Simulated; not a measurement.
MoS2: what 5 defects on Mo sites do to their neighbours

Host: MoS2 (space group P6_3/mmc), a cell from the COD. Each run holds one defect in a supercell and relaxes the ions at the host's lattice; DFT with the program (plane waves and PAW, scalar-relativistic, PBE). Charged cells have a uniform background.

Q: How do the neighbours respond to each defect?

A: 

| defect | cell charge | atoms in the cell | neighbours in the host (Å) | after relaxing (Å) | change (%) | gap on the mesh (eV) |
| --- | --- | --- | --- | --- | --- | --- |
| V for Mo | -1 | 54 | 6 S at 2.40 | 2.35 | -2.0 | 0.9 |
| Nb for Mo | -1 | 54 | 6 S at 2.40 | 2.44 | +1.8 | 0.9 |
| Ta for Mo | -1 | 54 | 6 S at 2.40 | 2.44 | +1.7 | 0.9 |
| W for Mo | 0 | 54 | 6 S at 2.40 | 2.40 | +0.2 | 1.1 |
| Re for Mo | +1 | 54 | 6 S at 2.40 | 2.38 | -0.5 | 0.8 |

The neighbours move outwards for Nb for Mo (-1) and Ta for Mo (-1). They move inwards for V for Mo (-1). The widest shell is that of Nb for Mo (-1) (+1.8 %), the tightest that of V for Mo (-1) (-2.0 %). Over the substituted atoms the rank correlation of the mean distance with the covalent radius of the new atom is 0.80; the charge of the cells differs too.

The perfect cells hold 54 atoms, so the defects feel their images. The atoms started on their sites, so minima off the site may be missed. Runs in which the defect rebuilt its surroundings (a neighbour moved by more than 0.75 Å, or the shell split) are left out, so the table shows the tamer cases.

Run times: 5 timed runs behind this (inputs of 54 atoms) took 59 s to 3.3 min of wall time each (median 2.6 min), on 4 threads of various AMD EPYC and Intel Xeon processors. Launch command: `dft run input.yaml --threads 4 --pin off --max-ram 8192MiB --backend cpu --events-out ev --progress --plain --runs-dir out`. The machines were shared, and the program was a development build.
